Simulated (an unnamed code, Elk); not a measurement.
# Do two all-electron codes agree on Tl?

```yaml
crystal:
  lattice:
    - [-1.94100, 1.94100, 1.94100]
    - [1.94100, -1.94100, 1.94100]
    - [1.94100, 1.94100, -1.94100]
  atoms:
    - { symbol: Tl, position: [0.00000, 0.00000, 0.00000] }
```

The conventional cell has a = 3.882 Å, b = 3.882 Å, c = 3.882 Å, α = 90.00°, β = 90.00°, γ = 90.00°. Around Tl (atom 1) lie 8 Tl at 3.36 Å.

The cell is COD entry 9008555, as deposited and not checked against the literature; nothing was relaxed.

Spin–orbit coupling is left out, though it moves levels of the heavy atoms by tenths of an eV or more.

All numbers are computed: DFT, PBE, all-electron LAPW, scalar-relativistic (unnamed code); DFT, PBE, all-electron APW+lo, Dirac cores, scalar-relativistic bands (Elk 11.2.3 with local patches).

For LAPW: a Γ-centred 13×13×13 k mesh, Fermi–Dirac smearing of 0.05 eV, basis error target 0.25 meV/atom, no spin polarisation. Elk uses a Γ-centred 10×10×10 k mesh, Fermi–Dirac smearing of 0.0272 eV, R·Kmax = 8 on the mean sphere radius, lmax = 10.

Levels are in eV from the Fermi level of each run, named by the unnamed code's filling and matched by band index.

(1) Give the gap or its absence and band levels at some symmetry points as each program finds them.

(2) How closely do the listed levels (all under 8 eV) agree, and where least?

Answers

(1) Gap: none: with an odd electron count and no spin polarisation the bands can't all be full, a metal in this set-up.
```tsv
quantity	unnamed code	Elk	difference
third level below zero at P (0.250, 0.250, 0.250)	-11.216	-11.134	+0.082
highest filled level at P (0.250, 0.250, 0.250)	-4.211	-4.154	+0.057
lowest empty level at P (0.250, 0.250, 0.250)	0.777	0.842	+0.065
third level below zero at N (0.000, 0.000, 0.500)	-10.952	-10.866	+0.086
highest filled level at N (0.000, 0.000, 0.500)	-2.624	-2.562	+0.062
lowest empty level at N (0.000, 0.000, 0.500)	5.763	5.844	+0.081
third level below zero at H (0.500, -0.500, 0.500)	-11.018	-10.937	+0.081
highest filled level at H (0.500, -0.500, 0.500)	-1.667	-1.607	+0.060
lowest empty level at H (0.500, -0.500, 0.500)	1.462	1.521	+0.059
```

(2) On average within 70 meV; the largest difference is 86 meV, for the third level below zero at N (0.000, 0.000, 0.500). Mesh, smearing or basis can differ between the runs, so the differences give a measure of numerical error and don't rank the programs.

Wall-clock times: unnamed code, 12 s on one thread (processor not recorded). The times give a sense of scale. Some hosts were shared, so the times are rough. The unnamed code was a development build.
